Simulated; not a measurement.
This session for cell relaxations under several functionals of BaZn, space group Pm-3m with the program through its Python package holds a mistake.

Input file `bazn.extxyz`:
```text
2
Lattice="4.07851334 0.0 0.0 0.0 4.07851334 0.0 0.0 0.0 4.07851334" Properties=species:S:1:pos:R:3 pbc="T T T"
Ba    0.00000000    0.00000000    0.00000000
Zn    2.03925667    2.03925667    2.03925667
```

Run as a notebook:

**Cell 1**
```python
import dft as az
import numpy as np
```

**Cell 2**
```python
SMEARING = "gaussian"
CUTOFF = 470
KGRID = (8, 8, 8)
FMAX = -0.01
```

**Cell 3**
```python
def edges_and_angles(cell):
    cell = np.asarray(cell)
    a, b, c = np.linalg.norm(cell, axis=1)
    cosines = cell[1] @ cell[2] / (b * c), cell[0] @ cell[2] / (a * c), cell[0] @ cell[1] / (a * b)
    return (a, b, c, *np.degrees(np.arccos(cosines)))
```

**Cell 4**
```python
cell = az.Crystal.from_extxyz("bazn.extxyz")
```

**Cell 5**
```python
cell.resolved().tree()["lattice"]
```
Output:
```text
((4.07851334, 0.0, 0.0), (0.0, 4.07851334, 0.0), (0.0, 0.0, 4.07851334))
```

**Cell 6**
```python
base = cell.calculation()
base = base.occupations(SMEARING)
base = base.basis(CUTOFF)
base = base.kpoints(*KGRID)
base = base.relax(cell=True, max_steps=30, force_tolerance=FMAX)
```

**Cell 7**
```python
levels = [("pbesol", "d3bj"), ("blyp", "d3bj"), ("pbesol", "none")]
print("level            a       b       c    alpha   beta  gamma  V/atom  steps")
for name, dispersion in levels:
    seen = []
    run = base.functional(name, dispersion=dispersion).session().plan()
    done = run.execute(on_event=lambda e: seen.append(e) if e["event"] == "relax_step" else None)
    cell = done.lattice.cell_ang
    label = name if dispersion == "none" else f"{name}+{dispersion}"
    print("{:13s} {:7.4f} {:7.4f} {:7.4f} {:6.2f} {:6.2f} {:6.2f}".format(label, *edges_and_angles(cell)), f"{abs(np.linalg.det(cell)) / len(done.lattice.sites):7.3f} {len(seen):5d}")
```
Output:
```text
level            a       b       c    alpha   beta  gamma  V/atom  steps
Traceback (most recent call last):
  File "<cell 7>", line 5, in <module>
    run = base.functional(name, dispersion=dispersion).session().plan()
          ~~~~~~~~~~~~~~~~~~~~~~~~~~~~~~~~~~~~~~~~~~~~~~~~~~~~^^
  ...
dft.RefusalError: invalid value for `relax.f_tol`: must be finite and > 0; got -0.01 eV/Å
```

Find the fault and give the corrected session.

The fault: force tolerance negative. The correction:

```diff
--- before
+++ after
@@
 KGRID = (8, 8, 8)
-FMAX = -0.01
 
@@
 base = base.kpoints(*KGRID)
-base = base.relax(cell=True, max_steps=30, force_tolerance=FMAX)
+base = base.relax(cell=True, max_steps=30)
```

Run as a notebook:

(earlier cells as before)

In [2]:
```python
SMEARING = "gaussian"
CUTOFF = 470
KGRID = (8, 8, 8)
```

In [3]:
```python
def edges_and_angles(cell):
    cell = np.asarray(cell)
    a, b, c = np.linalg.norm(cell, axis=1)
    cosines = cell[1] @ cell[2] / (b * c), cell[0] @ cell[2] / (a * c), cell[0] @ cell[1] / (a * b)
    return (a, b, c, *np.degrees(np.arccos(cosines)))
```

In [4]:
```python
cell = az.Crystal.from_extxyz("bazn.extxyz")
```

In [5]:
```python
cell.resolved().tree()["lattice"]
```
Out [5]:
```text
((4.07851334, 0.0, 0.0), (0.0, 4.07851334, 0.0), (0.0, 0.0, 4.07851334))
```

In [6]:
```python
base = cell.calculation()
base = base.occupations(SMEARING)
base = base.basis(CUTOFF)
base = base.kpoints(*KGRID)
base = base.relax(cell=True, max_steps=30)
```

In [7]:
```python
levels = [("pbesol", "d3bj"), ("blyp", "d3bj"), ("pbesol", "none")]
print("level            a       b       c    alpha   beta  gamma  V/atom  steps")
for name, dispersion in levels:
    seen = []
    run = base.functional(name, dispersion=dispersion).session().plan()
    done = run.execute(on_event=lambda e: seen.append(e) if e["event"] == "relax_step" else None)
    cell = done.lattice.cell_ang
    label = name if dispersion == "none" else f"{name}+{dispersion}"
    print("{:13s} {:7.4f} {:7.4f} {:7.4f} {:6.2f} {:6.2f} {:6.2f}".format(label, *edges_and_angles(cell)), f"{abs(np.linalg.det(cell)) / len(done.lattice.sites):7.3f} {len(seen):5d}")
```
```text
level            a       b       c    alpha   beta  gamma  V/atom  steps
pbesol+d3bj    3.8913  3.8913  3.8913  90.00  90.00  90.00  29.462     5
blyp+d3bj      4.0108  4.0108  4.0108  90.00  90.00  90.00  32.260     4
pbesol         3.9838  3.9838  3.9838  90.00  90.00  90.00  31.613     5
```

Notes:
- Forces vanish by symmetry, so the ions can't move, and the end may be a saddle.
- BLYP and dispersion corrections can be off by several per cent in the lattices of metals, and by several GPa in the pressure at a fixed cell.
- The structure comes from a database of computed cells and needn't be a stable or known phase.
- It ran for 44 s on 1 thread of Arm Neoverse V1, on a shared host, peak memory 0.48 GiB.
